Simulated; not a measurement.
Crystal: EuFe2As2.

```xyz
5
Lattice="0.0000 2.7773 6.0295 2.7492 0.0000 6.0295 2.7492 2.7773 0.0000" Properties=species:S:1:pos:R:3 pbc="T T T"
Eu    0.0000    0.0000    0.0000
As    2.7492    2.7773    7.6792
As    2.7492    2.7773    4.3798
Fe    1.3746    1.3886    3.0147
Fe    4.1237    4.1659    9.0442
```

* Program: an electronic-structure code
* Task: single point
* Functional: PBEsol
* Potentials or basis: built-in PAW
* Cutoff: 420 eV (not typed: the program's choice for these potentials)
* k mesh: 7 × 7 × 7
* Occupations: fermi-dirac, width 0.05 eV
* Spin: collinear spin, ferromagnetic start
* Starting moments: [7.0, 0.0, 0.0, 3.0, 3.0] μB

On this cell: pressure -10.9 GPa; largest force 1.046 eV/Å; net moment 8.30 μB per cell; site moments Eu +6.76; As -0.05; Fe +0.70 μB; band gap on the k mesh none (metal or under the smearing width).

The same run follows on a disturbed copy (atoms moved at random, drawn with an rms of 0.05 Å):

```xyz
5
Lattice="0.0000 2.7773 6.0295 2.7492 0.0000 6.0295 2.7492 2.7773 0.0000" Properties=species:S:1:pos:R:3 pbc="T T T"
Eu    0.0347    0.0123   -0.0440
As    2.7627    2.7648    7.6897
As    2.7267    2.7797    4.3628
Fe    1.4042    1.3909    3.0496
Fe    4.1535    4.1588    9.0528
```

Q: What does the disturbed cell give?

A: The energy (extrapolated to zero smearing) moves by -1.0 meV/atom; pressure -10.5 GPa; largest force 1.100 eV/Å; net moment 8.18 μB per cell; site moments Eu +6.74; As -0.05, -0.04; Fe +0.64, +0.62 μB; band gap on the k mesh none (metal or under the smearing width).

Forces on the atoms (eV/Å):
```
Eu  -0.089 -0.035  0.121
As   0.112  0.084  1.091
As   0.461 -0.001 -0.777
Fe  -0.212 -0.177 -0.334
Fe  -0.272  0.129 -0.102
```

Stress tensor (GPa, compression positive):
```
-10.09   0.27   0.61
  0.27 -10.83  -0.20
  0.61  -0.20 -10.58
```

Caveats: spin-orbit coupling is left out, which moves the levels of the heavy elements; without U or exact exchange the f levels are misplaced, which can close gaps and shift moments and volumes; only a ferromagnetic start was run, and an antiferromagnetic order may lie lower in energy; the PAW data sets come from PBE, with cores solved anew for the run's functional, which leaves a small shift of forces and pressure; forces of over 1 eV/Å show positions far from the minimum, so gaps and moduli don't describe the material at rest (some runs).

Run times: of two timed runs behind this (PBEsol single point; inputs of 5 atoms), the shorter needed 5.6 min of wall time and the longer 6 min, on 1 to 2 threads of Intel Xeon 6975P-C (Granite Rapids) or Intel Xeon at 2.3 GHz. Launch command of the longer: `dft run input.yaml --threads 2 --pin off --max-ram 5632MiB --backend cpu --events-out ev --progress --plain --runs-dir out`. The hosts were shared with other jobs. The program was a development build.
